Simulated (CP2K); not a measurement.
## RuN under changes of volume

One of the cells (11.886 Å³/atom); the others are scaled copies at fixed shape and fractional positions:

```
CELL_PARAMETERS angstrom
3.22743 0.00000 0.00000
1.61371 2.79504 0.00000
1.61371 0.93168 2.63518
ATOMIC_POSITIONS crystal
Ru 0.00000 0.00000 0.00000
N 0.25000 0.25000 0.25000
```

The cell comes from a database or a generator and needn't be the stable form of this composition.

```yaml
Program: CP2K 2026.2
Functional: PBE
Potentials_or_basis: POTENTIAL_UZH Ru GTH-PBE-q16, N GTH-PBE-q5; TZVP-MOLOPT-PBE-GTH basis
Density_cutoff: 6123 eV
k_mesh: 10 × 10 × 10
Occupations: fermi-dirac, width 0.05 eV
Spin: no spin polarisation
```

| volume (Å³/atom) | energy over the lowest point (meV/atom) | pressure (GPa) |
| --- | --- | --- |
| 11.173 | 38.45 | 18.4 |
| 11.410 | ? | ? |
| 11.648 | 3.83 | 5.4 |
| 11.886 | 0.00 | -0.1 |
| 12.123 | 3.89 | -5.0 |
| 12.361 | 14.68 | -9.4 |
| 12.599 | 31.63 | -13.3 |

Q: What does the run at 11.410 Å³/atom give?

A: Energy over the lowest point 16.31 meV/atom; pressure 11.5 GPa.

Worked out: A Birch-Murnaghan fit of order 3 (a polynomial in V^(-2/3)) to the other rows has its minimum at 11.88 Å³/atom with B0 = V·E''(V) = 260 GPa and B' = 4.7. It gives 16.33 meV/atom at 11.410 Å³/atom, against the run's 16.31, and -dE/dV = 11.6 GPa, against 11.5.

Energies are extrapolated to zero smearing.

Caveats: the basis of atomic orbitals isn't converged, which shifts pressures, moduli and gaps.

Time and hardware: 7 timed runs behind this (PBE single point; inputs of 2 atoms) took 67 to 92 s of wall time each (median 75 s), on one thread of Arm Neoverse V1. Launch command: `OMP_NUM_THREADS=1 cp2k.psmp -i run_eos.inp -o run_eos.out`. The hosts were shared, so the times are rough.
